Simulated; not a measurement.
input.yaml

```yaml
crystal:
  lattice:
    - [0.0, 3.6704135715, 3.6704135715]
    - [3.6704135715, 0.0, 3.6704135715]
    - [3.6704135715, 3.6704135715, 0.0]
  atoms:
    - { symbol: Cu, position: [0.0, 0.0, 0.0] }
    - { symbol: Cu, position: [-0.0039447266, -0.0039447266, 0.5039447266] }
    - { symbol: Cu, position: [-0.0039447266, 0.5039447266, -0.0039447266] }
    - { symbol: Cu, position: [-0.0039447266, 0.5039447266, 0.5039447266] }
    - { symbol: Cu, position: [0.5039447266, -0.0039447266, -0.0039447266] }
    - { symbol: Cu, position: [0.5039447266, -0.0039447266, 0.5039447266] }
    - { symbol: Cu, position: [0.5039447266, 0.5039447266, -0.0039447266] }
    - { symbol: Cu, position: [0.5, 0.5, 0.5] }
    - { symbol: H, position: [0.25, 0.25, 0.25] }
basis:
  ecutwfc: 420
kpoints:
  mp_grid: { grid: [8, 8, 8] }
hamiltonian:
  xc: pbe
scf:
  occupations: { method: gaussian, width: 0.1 }
output:
  forces: true
  stress: true
  eigenvalues: true
relax:
  adjacent_minimum: "off"
  f_tol: 0.025
  max_steps: 70
  cell: { stress_tol: 0.12 }
```

Run as
```bash
dft run input.yaml --threads 2 --pin off --max-ram 5120MiB --backend cpu --events-out ev --progress --plain --runs-dir out
```

Theory: DFT PBE, scalar-relativistic, plane waves, PAW.

From the run's log, abridged (final results; tables in files aren't shown):

```
SCF 4 converged in 6 iterations: F = -53016.820782 eV  dr2 = 1.34e-11
SCF converged after 6 iterations
Free energy (F): -53016.820782 eV
Harris-Foulkes:  -53016.820782 eV  (|F-HF|=2.18e-11)
Internal energy: -53016.808055 eV  (E = F + TS)
E sigma→0 (E₀):  -53016.814419 eV
Entropy (-TS):   -0.012727 eV (-1.414 meV/atom)
Fermi energy:    16.284953 eV
--- Per-component energies (eV) ---
  E_band       = -2954.284131
  E_kinetic    = 2411.528371
  E_local      = -32910.544205  (includes V_loc(G=0)·N_el)
  E_nonlocal   = 3124.795994
  E_hartree    = 14489.001810
  E_xc         = -724.668524
  E_vxc        = -935.221256  (∫ρ·V_xc dr)
  E_paw        = -13307.571280  (= ΣΔE_a)
  E_vpaw       = -3622.847972  (= ΣTr[D̂ρ^β])
  E_aug_tail   = 0.001021  (compensation charges beyond the density's cutoff)
  E_ewald      = -26099.351241
  E_smearing   = -0.012727  (= −TS)
--- Forces (eV/Å), atoms counted from 1 ---
  atom   1  Cu     0.00000000     0.00000000     0.00000000
  atom   2  Cu     0.00000000     0.00000000     0.00018482
  atom   3  Cu     0.00000000     0.00018482     0.00000000
  atom   4  Cu    -0.00018482     0.00000000     0.00000000
  atom   5  Cu     0.00018482     0.00000000     0.00000000
  atom   6  Cu     0.00000000    -0.00018482     0.00000000
  atom   7  Cu     0.00000000     0.00000000    -0.00018482
  atom   8  Cu     0.00000000     0.00000000     0.00000000
  atom   9  H      0.00000000     0.00000000     0.00000000
--- Stress (GPa, compression-positive) ---
        0.009742       0.000000       0.000000
        0.000000       0.009742       0.000000
        0.000000       0.000000       0.009742
  P = ⅓ Tr σ = 0.0097 GPa (0.097 kbar)
--- Band table (eV; the first three rows and the last of 29) ---
  k-point 0: bands = ["-96.4504", "-96.4425", "-96.4425", "-96.4425", "-96.4386", "-96.4386", "-96.1581", "-96.1579", "-53.9199", "-53.8784", "-53.8784", "-53.8784", "-53.8396", "-53.8396", "-53.8212", "-53.8212", "-53.8212", "-53.7857", "-53.7857", "-53.7857", "-53.7853", "-53.7853", "-53.7853", "-53.7640", "-53.7640", "-53.7640", "-53.5289", "-53.5289", "-53.5289", "-53.5282", "-53.5282", "-53.5282", "5.9920", "9.7487", "11.1208", "11.1208", "11.1208", "11.2330", "11.4918", "11.4918", "11.8578", "11.8578", "11.8578", "12.9328", "13.0829", "13.0829", "13.0829", "13.1224", "13.1224", "13.1224", "13.2005", "13.2005", "13.2005", "13.2789", "13.2789", "13.9522", "13.9522", "14.4694", "14.4694", ...
  k-point 1: bands = ["-96.4501", "-96.4428", "-96.4424", "-96.4424", "-96.4388", "-96.4388", "-96.1581", "-96.1579", "-53.9179", "-53.8794", "-53.8766", "-53.8766", "-53.8406", "-53.8406", "-53.8199", "-53.8199", "-53.8198", "-53.7869", "-53.7869", "-53.7866", "-53.7849", "-53.7848", "-53.7848", "-53.7650", "-53.7650", "-53.7648", "-53.5295", "-53.5290", "-53.5290", "-53.5288", "-53.5283", "-53.5283", "6.1032", "9.7095", "11.0650", "11.1892", "11.1892", "11.2802", "11.5330", "11.5330", "11.8916", "11.8951", "11.8951", "12.7096", "13.0914", "13.0914", "13.1199", "13.1199", "13.1651", "13.1680", "13.1790", "13.2260", "13.2260", "13.2930", "13.2930", "13.9397", "13.9397", "14.0767", "14.0767", ...
  k-point 2: bands = ["-96.4492", "-96.4436", "-96.4420", "-96.4420", "-96.4392", "-96.4392", "-96.1581", "-96.1580", "-53.9125", "-53.8825", "-53.8718", "-53.8718", "-53.8438", "-53.8438", "-53.8163", "-53.8163", "-53.8158", "-53.7906", "-53.7906", "-53.7902", "-53.7830", "-53.7830", "-53.7826", "-53.7678", "-53.7678", "-53.7671", "-53.5309", "-53.5303", "-53.5292", "-53.5292", "-53.5288", "-53.5288", "6.4159", "9.5514", "10.8707", "11.3820", "11.3820", "11.4456", "11.6496", "11.6496", "11.9799", "12.0022", "12.0022", "12.4643", "12.9861", "12.9861", "13.0743", "13.1347", "13.1894", "13.1894", "13.2874", "13.2874", "13.3002", "13.3804", "13.3804", "13.5151", "13.5151", "13.6728", "13.9096", ...
  k-point 28: bands = ["-96.4462", "-96.4443", "-96.4425", "-96.4425", "-96.4399", "-96.4396", "-96.1580", "-96.1580", "-53.8912", "-53.8825", "-53.8693", "-53.8693", "-53.8505", "-53.8480", "-53.8097", "-53.8097", "-53.7955", "-53.7918", "-53.7918", "-53.7882", "-53.7878", "-53.7867", "-53.7867", "-53.7862", "-53.7714", "-53.7714", "-53.5316", "-53.5315", "-53.5315", "-53.5315", "-53.5304", "-53.5304", "7.3731", "10.1567", "10.2563", "10.2563", "11.7211", "12.2288", "12.3303", "12.3303", "12.4263", "12.4720", "12.4720", "12.5129", "12.5279", "12.5279", "12.5983", "12.6710", "12.7214", "12.7276", "12.7276", "12.7360", "13.1540", "13.1540", "13.1578", "13.2081", "13.7279", "13.7709", "13.7826 ...
--- Relaxed structure (3 steps of the walk, 3 accepted, 1 SCFs on fresh bases) ---
  F+E_penalty+E_count = -53016.82078196 eV   max|allowed force component| = 1.848e-4 eV/Å   (the final SCF, on the basis selected at the relaxed cell)
  cell:  # Å, volume = 98.4272 Å³
    - [0.0, 3.66461578, 3.66461578]
    - [3.66461578, 0.0, 3.66461578]
    - [3.66461578, 3.66461578, 0.0]
  atoms:
    - { symbol: Cu, position: [0.0, 0.0, 0.0] }
    - { symbol: Cu, position: [-0.00385860, -0.00385860, 0.50385860] }
    - { symbol: Cu, position: [-0.00385860, 0.50385860, -0.00385860] }
    - { symbol: Cu, position: [-0.00385860, 0.50385860, 0.50385860] }
    - { symbol: Cu, position: [0.50385860, -0.00385860, -0.00385860] }
    - { symbol: Cu, position: [0.50385860, -0.00385860, 0.50385860] }
    - { symbol: Cu, position: [0.50385860, 0.50385860, -0.00385860] }
    - { symbol: Cu, position: [0.5, 0.5, 0.5] }
    - { symbol: H, position: [0.25, 0.25, 0.25] }
```

The relaxation met its thresholds.

Time: 38 s on 2 threads of Arm Neoverse V2 (shared host), peak memory 0.53 GiB.